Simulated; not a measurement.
**TiCd (P4/nmm): a single-point run**

The task is a single-point run on TiCd (P4/nmm). The structure is shown as the input types it.

Computed with an electronic-structure code (DFT PBE, scalar-relativistic, plane waves, PAW, unless a step's input says otherwise).

1 further run of the same task is left out (it didn't finish). Runs told in other sessions of the task aren't counted.

**1. The system as given**

Symmetry: P4/nmm, No. 129, tetragonal system. Conventional cell: a = 2.906 Å, b = 2.906 Å, c = 9.091 Å, α = 90.00°, β = 90.00°, γ = 90.00°. Ti (site symmetry 4mm) has 8 Ti at 2.84 to 2.91 Å and 4 Cd at 3.11 Å in its first shell of neighbours. Cd (site symmetry 4mm) has 8 Cd at 2.91 to 3.20 Å and 4 Ti at 3.11 Å in its first shell of neighbours.

Structure file:

```cif
data_structure
_symmetry_space_group_name_H-M 'P4/nmm:1'
_symmetry_Int_Tables_number 129
_cell_length_a 2.9058
_cell_length_b 2.9058
_cell_length_c 9.0912
_cell_angle_alpha 90.000
_cell_angle_beta 90.000
_cell_angle_gamma 90.000
_cell_volume 76.76
loop_
_atom_site_label
_atom_site_type_symbol
_atom_site_symmetry_multiplicity
_atom_site_Wyckoff_symbol
_atom_site_fract_x
_atom_site_fract_y
_atom_site_fract_z
_atom_site_occupancy
Ti1 Ti 2 c 0.00000 0.50000 0.60772 1
Cd1 Cd 2 c 0.00000 0.50000 0.13527 1
```

**2. The calculation**

input.yaml reads:

```yaml
crystal:
  lattice:
    - [2.9058143692, 0.0, 0.0]
    - [0.0, 2.9058143692, 0.0]
    - [0.0, 0.0, 9.0911690243]
  atoms:
    - { symbol: Ti, position: [0.0, 0.5, 0.6077187027] }
    - { symbol: Ti, position: [0.5, 0.0, 0.3922812973] }
    - { symbol: Cd, position: [0.0, 0.5, 0.1352683504] }
    - { symbol: Cd, position: [0.5, 0.0, 0.8647316496] }
basis:
  ecutwfc: 420
  ecutrho_ratio: 4
kpoints:
  mp_grid: { grid: [1, 1, 1] }
hamiltonian:
  xc: pbe
scf:
  occupations: { method: gaussian, width: 0.05 }
  max_iter: 75
output:
  forces: true
  stress: true
```

Run with:

```
> dft run input.yaml --threads 2 --pin off --max-ram 2662MiB --backend cpu --events-out ev --progress --plain --runs-dir out
```

Q: Will this input give a usable result? If not, why, and what should change?

The program finished normally. It gives a pressure of -16 GPa, which is large.

The suspect setting: kpoints.mp_grid.grid is [1, 1, 1]. The zone is sampled at a single point, which suits only large cells or molecules.

The test: set kpoints.mp_grid.grid to [12, 12, 4].

Timing: of two timed runs behind this (inputs of 4 atoms), the shorter took 0.42 s of wall time and the longer 36 s, on 2 threads of Arm Neoverse V2. Of these: PBE single point, 36 s. The hosts were shared, so the times are rough. The program was a development build.
